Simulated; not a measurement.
**A vibration from a frozen displacement in BaHgO₂**

Method: DFT PBEsol, scalar-relativistic, plane waves, PAW. Settings: plane waves to 420 eV, k-mesh 9×9×9 (Γ-centred), Gaussian smearing 0.05 eV. Spin–orbit coupling is left out, which matters for the heavy elements here. No spin polarisation. Energies are free energies at this smearing, counted from the undisturbed cell; pressure is positive in compression.

Reference structure (relaxed at this level; it needn't be the usual structure):

```
CELL_PARAMETERS angstrom
2.04819 1.18252 6.40333
-2.04819 1.18252 6.40333
0.00000 -2.36504 6.40333
ATOMIC_POSITIONS crystal
Ba 0.50000 0.50000 0.50000
Hg 0.00000 0.00000 0.00000
O 0.89814 0.89814 0.89814
O 0.10186 0.10186 0.10186
```

Every Ba atom is moved by x along the Cartesian unit vector (-0.766, -0.442, 0.466); the cell and all other atoms stay fixed. The cell's volume is 93.05 Å³; the moved atoms weigh 137.327 u together and the others 232.590 u. Some rows repeat others by symmetry and weren't run.

```csv
x (Å),ΔE (meV/cell),total force on the moved atoms along the move (eV/Å),pressure (GPa)
-0.3000,186.63,1.4235,1.1683
-0.2625,138.08,1.1715,0.8804
-0.2250,98.40,0.9495,0.6377
-0.1875,66.55,0.7530,0.4374
-0.1500,41.66,0.5775,0.2767
-0.1125,23.03,0.4186,0.1538
-0.0750,10.10,0.2722,0.0670
-0.0375,2.51,0.1341,0.0154
0.0000,0.00,0.0000,-0.0018
0.0375,2.51,-0.1341,0.0154
0.0750,10.10,-0.2722,0.0670
0.1125,23.03,-0.4186,0.1538
0.1500,41.66,-0.5775,0.2767
0.1875,66.55,-0.7530,0.4374
0.2250,98.40,-0.9495,0.6377
0.2625,138.08,-1.1715,0.8804
0.3000,186.63,-1.4235,1.1683
```

Q: What frequency belongs to this motion?

A: The force constant is k = −dF/dx = 3.576 eV/Å², from the parabola through x = -0.0375, 0 and 0.0375. In every cell the moved atoms swing against the rest, so the mass is μ = m₁m₂/(m₁ + m₂) = 86.346 u, and ν̃ = 521.5 cm⁻¹ × √(|k|/μ) = 106 cm⁻¹. The pattern needn't be a normal mode: ν̃² is then a weighted mean of the squared nonzero frequencies at the zone centre of this cell, taken without macroscopic field, so it lies between the lowest and the highest of them.

Q: How far does the harmonic law reach?

A: At x = -0.300 Å, kx²/2 = 160.93 meV against the computed 186.63 meV (+16.0 %): the well stiffens in this direction at large amplitude.

Q: The pressure changes with x². What does that say about the frequency under compression?

A: With E = k(V)x²/2, k ∝ V^(−2γ) and x scaling with the cell as V^(1/3), P − P0 = −∂E/∂V = (2γ − 2/3) ΔE/V. At x = 0.0750 Å, V(P − P0) = 93.05 × 0.06885 / 160.2 eV = 39.99 meV and ΔE = 10.10 meV, so γ = 1/3 + V(P − P0)/(2ΔE) = 2.31. This is the Grüneisen parameter of the motion under uniform scaling of the cell: shrinking the cell evenly by 1 % in volume raises the frequency by about 2.31 %.

Cost: 9 runs of about 3.4 core-minutes in all, on Intel Xeon 6975P-C (Granite Rapids) (shared hosts).